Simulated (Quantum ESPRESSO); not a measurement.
# TlBr (Pm-3m) in Quantum ESPRESSO: a series of runs

The runs below take TlBr through dielectric tensor, with LDA, PBE, PBEsol, WC, BLYP, AM05.

Everything below comes from runs of Quantum ESPRESSO 7.5. Logs are shortened: lines on timing, memory, paths and dates and some standing lists are left out, and cuts for length are marked.

**1. Starting point**

Symmetry: Pm-3m, No. 221, cubic system. The conventional cell has a = 3.980 Å, b = 3.980 Å, c = 3.980 Å, α = 90.00°, β = 90.00°, γ = 90.00°. Tl (site symmetry m-3m) is surrounded by 8 Br at 3.45 Å. Br (site symmetry m-3m) has 8 Tl at 3.45 Å as nearest neighbours.

**2. Dielectric tensor, LDA**

File pw.in:

```
&CONTROL
  calculation = 'scf'
  prefix = 'pwscf'
  outdir = './tmp'
  pseudo_dir = './pseudo'
  tprnfor = .true.
  tstress = .true.
  disk_io = 'low'
/
&SYSTEM
  ibrav = 0
  nat = 2
  ntyp = 2
  ecutwfc = 62
  nbnd = 16
  occupations = 'smearing'
  smearing = 'fd'
  degauss = 0.00367493
/
&ELECTRONS
  conv_thr = 4d-10
  electron_maxstep = 120
  mixing_beta = 0.5
/
ATOMIC_SPECIES
Tl   204.3800 Tl.upf
Br    79.9040 Br.upf
CELL_PARAMETERS angstrom
   3.9800000000    0.0000000000    0.0000000000
   0.0000000000    3.9800000000    0.0000000000
   0.0000000000    0.0000000000    3.9800000000
ATOMIC_POSITIONS angstrom
Tl     0.0000000000    0.0000000000    0.0000000000
Br     1.9900000000    1.9900000000    1.9900000000
K_POINTS automatic
6 6 6 1 1 1
```

File scf2.in:

```
&CONTROL
  calculation = 'scf'
  prefix = 'pwscf'
  outdir = './tmp'
  pseudo_dir = './pseudo'
  tprnfor = .true.
  tstress = .true.
  disk_io = 'low'
/
&SYSTEM
  ibrav = 0
  nat = 2
  ntyp = 2
  ecutwfc = 62
  nbnd = 16
  occupations = 'fixed'
/
&ELECTRONS
  conv_thr = 1d-13
  electron_maxstep = 120
  mixing_beta = 0.5
  startingpot = 'file'
  startingwfc = 'file'
/
ATOMIC_SPECIES
Tl   204.3800 Tl.upf
Br    79.9040 Br.upf
CELL_PARAMETERS angstrom
   3.9800000000    0.0000000000    0.0000000000
   0.0000000000    3.9800000000    0.0000000000
   0.0000000000    0.0000000000    3.9800000000
ATOMIC_POSITIONS angstrom
Tl     0.0000000000    0.0000000000    0.0000000000
Br     1.9900000000    1.9900000000    1.9900000000
K_POINTS automatic
6 6 6 1 1 1
```

File ph.in:

```
dielectric of TlBr
&INPUTPH
  prefix = 'pwscf'
  outdir = './tmp'
  tr2_ph = 1d-18
  fildyn = 'dyn'
  niter_ph = 90
  alpha_mix(1) = 0.7
  epsil = .true.
  trans = .false.
  zeu = .true.
/
0.0000000000 0.0000000000 0.0000000000
```

Potentials or basis: PseudoDojo 0.4.1 SR LDA standard.

On the command line:

```bash
$ OMP_NUM_THREADS=1 pw.x -in pw.in > pw.out
$ OMP_NUM_THREADS=1 pw.x -in scf2.in > scf2.out
$ OMP_NUM_THREADS=1 ph.x -in ph.in > ph.out
```

pw.out:

```text
This program is part of the open-source Quantum ESPRESSO suite
     for quantum simulation of materials; please cite
[... 9 lines left out ...]
     --------------------
     sticks:   dense  smooth     PW     G-vecs:    dense   smooth      PW
     Sum        1109    1109    325                28113    28113    4385

     Using Slab Decomposition

     bravais-lattice index     =            0
     lattice parameter (alat)  =       7.5211  a.u.
     unit-cell volume          =     425.4473 (a.u.)^3
     number of atoms/cell      =            2
     number of atomic types    =            2
     number of electrons       =        20.00
     number of Kohn-Sham states=           16
     kinetic-energy cutoff     =      62.0000  Ry
     charge density cutoff     =     248.0000  Ry
     scf convergence threshold =      4.0E-10
     mixing beta               =       0.5000
     number of iterations used =            8  plain     mixing
     Exchange-correlation= SLA  PW   NOGX NOGC
                           (   1   4   0   0   0   0   0)

     celldm(1)=   7.521110  celldm(2)=   0.000000  celldm(3)=   0.000000
     celldm(4)=   0.000000  celldm(5)=   0.000000  celldm(6)=   0.000000

     crystal axes: (cart. coord. in units of alat)
               a(1) = (   1.000000   0.000000   0.000000 )
               a(2) = (   0.000000   1.000000   0.000000 )
               a(3) = (   0.000000   0.000000   1.000000 )

     reciprocal axes: (cart. coord. in units 2 pi/alat)
               b(1) = (  1.000000  0.000000  0.000000 )
               b(2) = (  0.000000  1.000000  0.000000 )
               b(3) = (  0.000000  0.000000  1.000000 )

     PseudoPot. # 1 for Tl read from file:
     Tl.upf
     Pseudo is Norm-conserving + core correction, Zval = 13.0
     Generated using ONCVPSP code by D. R. Hamann
     Using radial grid of 1936 points,  6 beta functions with:
                l(1) =   0
                l(2) =   0
                l(3) =   1
                l(4) =   1
                l(5) =   2
                l(6) =   2

     PseudoPot. # 2 for Br read from file:
     Br.upf
     Pseudo is Norm-conserving + core correction, Zval =  7.0
     Generated using ONCVPSP code by D. R. Hamann
     Using radial grid of 1084 points,  6 beta functions with:
                l(1) =   0
                l(2) =   0
                l(3) =   1
                l(4) =   1
                l(5) =   2
                l(6) =   2

     atomic species   valence    mass     pseudopotential
     Tl               13.00   204.38000     Tl( 1.00)
     Br                7.00    79.90400     Br( 1.00)

     48 Sym. Ops., with inversion, found

   Cartesian axes

     site n.     atom                  positions (alat units)
         1        Tl     tau(   1) = (   0.0000000   0.0000000   0.0000000  )
         2        Br     tau(   2) = (   0.5000000   0.5000000   0.5000000  )

     number of k points=    10  Fermi-Dirac smearing, width (Ry)=  0.0037
                       cart. coord. in units 2pi/alat
        k(    1) = (   0.0833333   0.0833333   0.0833333), wk =   0.0740741
        k(    2) = (   0.0833333   0.0833333   0.2500000), wk =   0.2222222
        k(    3) = (   0.0833333   0.0833333   0.4166667), wk =   0.2222222
        k(    4) = (   0.0833333   0.2500000   0.2500000), wk =   0.2222222
        k(    5) = (   0.0833333   0.2500000   0.4166667), wk =   0.4444444
        k(    6) = (   0.0833333   0.4166667   0.4166667), wk =   0.2222222
        k(    7) = (   0.2500000   0.2500000   0.2500000), wk =   0.0740741
        k(    8) = (   0.2500000   0.2500000   0.4166667), wk =   0.2222222
        k(    9) = (   0.2500000   0.4166667   0.4166667), wk =   0.2222222
        k(   10) = (   0.4166667   0.4166667   0.4166667), wk =   0.0740741

     Dense  grid:    28113 G-vectors     FFT dimensions: (  40,  40,  40)

     Initial potential from superposition of free atoms

     starting charge      19.9964, renormalised to      20.0000
     Starting wfcs are   13 randomized atomic wfcs +    3 random wfcs

     Self-consistent Calculation

     iteration #  1     ecut=    62.00 Ry     beta= 0.50
     Davidson diagonalization with overlap
     ethr =  1.00E-02,  avg # of iterations =  4.9

     Threshold (ethr) on eigenvalues was too large:
     Diagonalizing with lowered threshold

     Davidson diagonalization with overlap
     ethr =  2.46E-04,  avg # of iterations =  1.8

     total energy              =    -153.00827230 Ry
     estimated scf accuracy    <       0.04869372 Ry

     iteration #  2     ecut=    62.00 Ry     beta= 0.50
     Davidson diagonalization with overlap
     ethr =  2.43E-04,  avg # of iterations =  2.6

     total energy              =    -153.02061705 Ry
     estimated scf accuracy    <       0.00380449 Ry

     iteration #  3     ecut=    62.00 Ry     beta= 0.50
     Davidson diagonalization with overlap
     ethr =  1.90E-05,  avg # of iterations =  3.7

     total energy              =    -153.02104557 Ry
     estimated scf accuracy    <       0.00042610 Ry

     iteration #  4     ecut=    62.00 Ry     beta= 0.50
     Davidson diagonalization with overlap
     ethr =  2.13E-06,  avg # of iterations =  3.6

     total energy              =    -153.02108416 Ry
     estimated scf accuracy    <       0.00000822 Ry

     iteration #  5     ecut=    62.00 Ry     beta= 0.50
     Davidson diagonalization with overlap
     ethr =  4.11E-08,  avg # of iterations =  2.0

     total energy              =    -153.02108400 Ry
     estimated scf accuracy    <       0.00000252 Ry

     iteration #  6     ecut=    62.00 Ry     beta= 0.50
     Davidson diagonalization with overlap
     ethr =  1.26E-08,  avg # of iterations =  2.0

     total energy              =    -153.02108432 Ry
     estimated scf accuracy    <       0.00000153 Ry

     iteration #  7     ecut=    62.00 Ry     beta= 0.50
     Davidson diagonalization with overlap
     ethr =  7.64E-09,  avg # of iterations =  2.0

     total energy              =    -153.02108445 Ry
     estimated scf accuracy    <       0.00000006 Ry

     iteration #  8     ecut=    62.00 Ry     beta= 0.50
     Davidson diagonalization with overlap
     ethr =  3.21E-10,  avg # of iterations =  2.0

     total energy              =    -153.02108446 Ry
     estimated scf accuracy    <          7.0E-10 Ry

     iteration #  9     ecut=    62.00 Ry     beta= 0.50
     Davidson diagonalization with overlap
     ethr =  3.50E-12,  avg # of iterations =  2.3

     End of self-consistent calculation

          k = 0.0833 0.0833 0.0833 (  3515 PWs)   bands (ev):

    -8.7475  -5.0307  -5.0307  -4.8747  -4.8739  -4.8739   0.0409   3.5910
     3.5910   4.1172  10.8914  11.1806  11.1806  12.9302  12.9302  16.8045

          k = 0.0833 0.0833 0.2500 (  3523 PWs)   bands (ev):

    -8.6527  -5.0260  -4.9716  -4.9020  -4.8949  -4.8712  -0.2096   3.4273
     3.8169   4.5482   8.8717  10.7894  11.1664  12.8401  14.7484  16.5572

          k = 0.0833 0.0833 0.4167 (  3499 PWs)   bands (ev):

    -8.5528  -5.0212  -4.9299  -4.9166  -4.9126  -4.8683  -0.4976   3.7347
     4.0704   4.7177   7.3790  10.2378  10.9742  13.0938  16.0503  16.7597

          k = 0.0833 0.2500 0.2500 (  3525 PWs)   bands (ev):

    -8.5767  -4.9962  -4.9338  -4.9117  -4.8940  -4.8885  -0.0974   2.8262
     3.8939   4.6367   8.5954  10.1511  10.9442  13.6993  15.3725  15.9485

          k = 0.0833 0.2500 0.4167 (  3496 PWs)   bands (ev):

    -8.4979  -4.9848  -4.9305  -4.8981  -4.8903  -4.8773  -0.0623   2.7879
     3.9944   4.1004   8.3117   9.6621  11.2488  13.7300  15.5804  16.1672

          k = 0.0833 0.4167 0.4167 (  3500 PWs)   bands (ev):

    -8.4420  -4.9644  -4.9200  -4.9150  -4.8850  -4.8262   0.6457   2.1686
     2.8060   4.1712   9.1102   9.5737  11.3998  13.1558  15.5140  15.6741

          k = 0.2500 0.2500 0.2500 (  3515 PWs)   bands (ev):

    -8.5065  -4.9360  -4.9360  -4.9221  -4.9221  -4.8801   0.1292   3.1341
     3.1341   4.3961   9.2875   9.2875   9.7266  14.8728  14.8728  16.0164

          k = 0.2500 0.2500 0.4167 (  3503 PWs)   bands (ev):

    -8.4337  -4.9625  -4.9274  -4.9251  -4.8896  -4.8636   0.3656   2.8511
     3.5045   3.7364   8.4367   8.5791  10.5132  14.7597  14.9166  15.9003

          k = 0.2500 0.4167 0.4167 (  3500 PWs)   bands (ev):

    -8.3672  -4.9671  -4.9560  -4.9159  -4.8932  -4.8243   1.0571   2.5511
     2.9978   3.5499   8.0743   8.3779   9.4938  14.5146  16.2257  16.4400

          k = 0.4167 0.4167 0.4167 (  3485 PWs)   bands (ev):

    -8.2888  -4.9957  -4.9957  -4.9685  -4.8225  -4.8225   1.6988   3.0248
     3.0416   3.0416   7.2874   7.2874   7.9567  16.4221  17.0383  17.0383

     the Fermi energy is     5.8195 ev

!    total energy              =    -153.02108446 Ry
     estimated scf accuracy    <          2.2E-10 Ry
     smearing contrib. (-TS)   =      -0.00000000 Ry
     internal energy E=F+TS    =    -153.02108446 Ry

     The total energy is F=E-TS. E is the sum of the following terms:
     one-electron contribution =     -31.14588367 Ry
     hartree contribution      =      27.93475875 Ry
     xc contribution           =     -48.16496305 Ry
     ewald contribution        =    -101.64499650 Ry

     convergence has been achieved in   9 iterations

     Forces acting on atoms (cartesian axes, Ry/au):

     atom    1 type  1   force =     0.00000000    0.00000000    0.00000000
     atom    2 type  2   force =     0.00000000    0.00000000    0.00000000

     Total force =     0.000000     Total SCF correction =     0.000000

     Computing stress (Cartesian axis) and pressure

          total   stress  (Ry/bohr**3)                   (kbar)     P=      -27.95
  -0.00018999   0.00000000   0.00000000          -27.95        0.00        0.00
   0.00000000  -0.00018999   0.00000000            0.00      -27.95        0.00
   0.00000000   0.00000000  -0.00018999            0.00        0.00      -27.95

=------------------------------------------------------------------------------=
   JOB DONE.
=------------------------------------------------------------------------------=
```

Wall time 2.7 min (1 thread of Intel Xeon at 2.50GHz (Skylake/Cascade Lake), shared host); peak memory 0.07 GiB.

Results:

```yaml
Free_energy: -2081.9579 eV
Pressure: -2.8 GPa
Electronic_dielectric_tensor_diagonal: 6.29
Born_charges_mean_of_the_diagonal: Tl +2.12; Br -2.11 e
```

Electronic dielectric tensor:
```
6.29 0.00 0.00
0.00 6.29 0.00
0.00 0.00 6.29
```

Born effective charge tensors (e):
atom 1, Tl
```
2.12 0.00 0.00
0.00 2.12 0.00
0.00 0.00 2.12
```
atom 2, Br
```
-2.11  0.00  0.00
 0.00 -2.11  0.00
 0.00  0.00 -2.11
```

**3. Dielectric tensor, PBE**

pw.in is that of step 2.

scf2.in is that of step 2.

ph.in is that of step 2.

Potentials or basis: PseudoDojo 0.4.1 SR PBE standard.

On the command line:

```bash
$ OMP_NUM_THREADS=1 pw.x -in pw.in > pw.out
$ OMP_NUM_THREADS=1 pw.x -in scf2.in > scf2.out
$ OMP_NUM_THREADS=1 ph.x -in ph.in > ph.out
```

pw.out:

```text
This program is part of the open-source Quantum ESPRESSO suite
     for quantum simulation of materials; please cite
         "P. Giannozzi et al., J. Phys.:Condens. Matter 21 395502 (2009);
         "P. Giannozzi et al., J. Phys.:Condens. Matter 29 465901 (2017);
         "P. Giannozzi et al., J. Chem. Phys. 152 154105 (2020);
     in publications or presentations arising from this work. More details at

     Message from routine setup:
     using ibrav=0 with symmetry is DISCOURAGED, use correct ibrav instead

     G-vector sticks info
     --------------------
     sticks:   dense  smooth     PW     G-vecs:    dense   smooth      PW
     Sum        1109    1109    325                28113    28113    4385

     Using Slab Decomposition

     bravais-lattice index     =            0
     lattice parameter (alat)  =       7.5211  a.u.
     unit-cell volume          =     425.4473 (a.u.)^3
     number of atoms/cell      =            2
     number of atomic types    =            2
[... 154 lines left out ...]
     End of self-consistent calculation

          k = 0.0833 0.0833 0.0833 (  3515 PWs)   bands (ev):

    -8.3647  -4.7560  -4.7560  -4.6015  -4.6008  -4.6008   0.5319   3.9299
     3.9299   4.4546  11.3978  11.6710  11.6710  13.4140  13.4140  17.3215
[... 43 lines left out ...]
    -7.9099  -4.7173  -4.7173  -4.6905  -4.5556  -4.5556   2.1644   3.3833
     3.3833   3.3862   7.8008   7.8008   8.4595  16.9469  17.5533  17.5533

     the Fermi energy is     6.2766 ev

!    total energy              =    -153.20314805 Ry
     estimated scf accuracy    <          1.0E-10 Ry
     smearing contrib. (-TS)   =      -0.00000000 Ry
     internal energy E=F+TS    =    -153.20314805 Ry

     The total energy is F=E-TS. E is the sum of the following terms:
     one-electron contribution =     -30.89327169 Ry
     hartree contribution      =      28.05991177 Ry
     xc contribution           =     -48.72479164 Ry
     ewald contribution        =    -101.64499650 Ry

     convergence has been achieved in  10 iterations

     Forces acting on atoms (cartesian axes, Ry/au):

     atom    1 type  1   force =     0.00000000    0.00000000    0.00000000
     atom    2 type  2   force =     0.00000000    0.00000000    0.00000000

     Total force =     0.000000     Total SCF correction =     0.000000

     Computing stress (Cartesian axis) and pressure

          total   stress  (Ry/bohr**3)                   (kbar)     P=       11.80
   0.00008019   0.00000000   0.00000000           11.80        0.00        0.00
   0.00000000   0.00008019   0.00000000            0.00       11.80        0.00
   0.00000000   0.00000000   0.00008019            0.00        0.00       11.80

=------------------------------------------------------------------------------=
   JOB DONE.
=------------------------------------------------------------------------------=
```

scf2.out:

```text
This program is part of the open-source Quantum ESPRESSO suite
     for quantum simulation of materials; please cite
         "P. Giannozzi et al., J. Phys.:Condens. Matter 21 395502 (2009);
         "P. Giannozzi et al., J. Phys.:Condens. Matter 29 465901 (2017);
         "P. Giannozzi et al., J. Chem. Phys. 152 154105 (2020);
[... 204 lines left out ...]
   0.00000000   0.00008011   0.00000000            0.00       11.78        0.00
   0.00000000   0.00000000   0.00008011            0.00        0.00       11.78

=------------------------------------------------------------------------------=
   JOB DONE.
=------------------------------------------------------------------------------=
```

Run time: 3 min. Hardware: 1 thread of Intel Xeon at 2.50GHz (Skylake/Cascade Lake), shared host; peak memory 0.07 GiB.

Results:

```yaml
Free_energy: -2084.4350 eV
Pressure: 1.2 GPa
Electronic_dielectric_tensor_diagonal: 5.99
Born_charges_mean_of_the_diagonal: Tl +2.10; Br -2.09 e
```

Levels at points of the mesh, in eV from the valence-band top:
```csv
k point,band 7,band 8,band 9,band 10,band 11,band 12,band 13,band 14
"(0.08, 0.08, 0.08)",-4.54,-1.14,-1.14,-0.62,6.32,6.60,6.60,8.34
```

Electronic dielectric tensor:
```
5.99 0.00 0.00
0.00 5.99 0.00
0.00 0.00 5.99
```

Born effective charge tensors (e):
atom 1, Tl
```
2.10 0.00 0.00
0.00 2.10 0.00
0.00 0.00 2.10
```
atom 2, Br
```
-2.09  0.00  0.00
 0.00 -2.09  0.00
 0.00  0.00 -2.09
```

[end of part 1 of 3]
